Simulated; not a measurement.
A plane-wave DFT run (scalar-relativistic PAW potentials unless the input names others): input and command.

```yaml
crystal:
  lattice:
    - [0.0, 2.0614833952, 1.3399642069]
    - [2.0614833952, 0.0, 1.3399642069]
    - [2.0614833952, 2.0614833952, 0.0]
  atoms:
    - { symbol: C, position: [0.5, 0.5, 0.5] }
    - { symbol: C, position: [0.75, 0.75, 0.75] }
basis:
  ecutwfc: 420
kpoints:
  mp_grid: { grid: [12, 12, 12] }
hamiltonian:
  xc: pbe
scf:
  occupations: { method: gaussian, width: 0.05 }
  max_iter: 60
output:
  forces: true
  eigenvalues: true
  stress: true
total_charge: 4
```

```bash
dft run input.yaml --threads 1 --pin off --max-ram 2560MiB --backend cpu --events-out ev --progress --plain --runs-dir out
```

Abridged log:
```
Basis set: ecut = 420 eV, 225 PW (Γ), exchange–correlation on 36×36×40 points (8 copies of the dense FFT grid, shifted against one another)
Bands: 6, of which v1, the nominal top of the filled ones, is band 2 counted from 1 (1 counted from 0)
Symmetry: 16 space group operations
k-points: 163 of 1728
SCF iter   1: F=—  HF=-536.170512 eV  |F-HF|=—  |Δ(HF+E_count)|=         —  Δρ=4.98e-2  dr2=1.32e-1  ethr=1.77e-3  ⟨swp⟩=4.6  Hψ=7892  notcnv=0
SCF iter   2: F=—  HF=-536.746585 eV  |F-HF|=—  |Δ(HF+E_count)|=   5.76e-1  Δρ=2.48e-2  dr2=3.37e-2  ethr=1.77e-3  ⟨swp⟩=2.0  Hψ=2896  notcnv=0  defer=39
SCF iter   3: F=—  HF=-536.948662 eV  |F-HF|=—  |Δ(HF+E_count)|=   2.02e-1  Δρ=7.36e-4  dr2=1.76e-5  ethr=8.44e-4  ⟨swp⟩=3.0  Hψ=1904  notcnv=0  defer=39
SCF iter   4: F=—  HF=-536.948685 eV  |F-HF|=—  |Δ(HF+E_count)|=   2.27e-5  Δρ=9.33e-5  dr2=3.50e-7  ethr=4.40e-7  ⟨swp⟩=2.2  Hψ=1361  notcnv=0  defer=39
SCF iter   5: F=-536.948685 eV  HF=-536.948685 eV  |F-HF|=8.59e-10  |Δ(HF+E_count)|=   4.10e-7  Δρ=2.21e-6  dr2=1.53e-10  ethr=8.74e-9  ⟨swp⟩=2.0  Hψ=1268  notcnv=0  defer=39
SCF iter   6: F=-536.948685 eV  HF=-536.948685 eV  |F-HF|=1.02e-11  |Δ(HF+E_count)|=  8.16e-10  Δρ=2.93e-7  dr2=2.34e-12  ethr=3.83e-12  ⟨swp⟩=2.4  Hψ=3785  notcnv=0
SCF 1 converged in 6 iterations: F = -536.948685 eV  dr2 = 2.34e-12
SCF converged after 6 iterations
Free energy (F): -536.948685 eV
Harris-Foulkes:  -536.948685 eV  (|F-HF|=1.02e-11)
Internal energy: -536.947594 eV  (E = F + TS)
E sigma→0 (E₀):  -536.948139 eV
Entropy (-TS):   -0.001092 eV (-0.546 meV/atom)
Fermi energy:    6.087208 eV
--- Forces (eV/Å), atoms counted from 1 ---
  atom   1  C      0.00000000     0.00000000     0.00000000
  atom   2  C      0.00000000     0.00000000     0.00000000
--- Stress (GPa, compression-positive) ---
      394.795677       0.000000       0.000000
        0.000000     394.795677       0.000000
        0.000000       0.000000     211.788527
  P = ⅓ Tr σ = 333.7933 GPa (3337.933 kbar)
```

Task: What is wrong with this input?

Result: The fault is a net charge on a solid that should be neutral, 4 electrons a cell too few, offset by a uniform background, so that energy and pressure hang on that convention (total_charge: not typed → 4, the first being the value of the sound run). Setting it back cures it. The run converged all the same, with a total energy on another zero, pressure 333.79 GPa (with the neutralising background of the charged cell), largest force 0.000 eV/Å, no gap on the mesh, so convergence alone doesn't show that an input is right. A reference run from the same start on usual settings converged with pressure -0.04 GPa, largest force 0.000 eV/Å, no gap on the mesh.

Time: 1 s on 1 thread of Arm Neoverse V2, on a shared host, peak memory 0.25 GiB.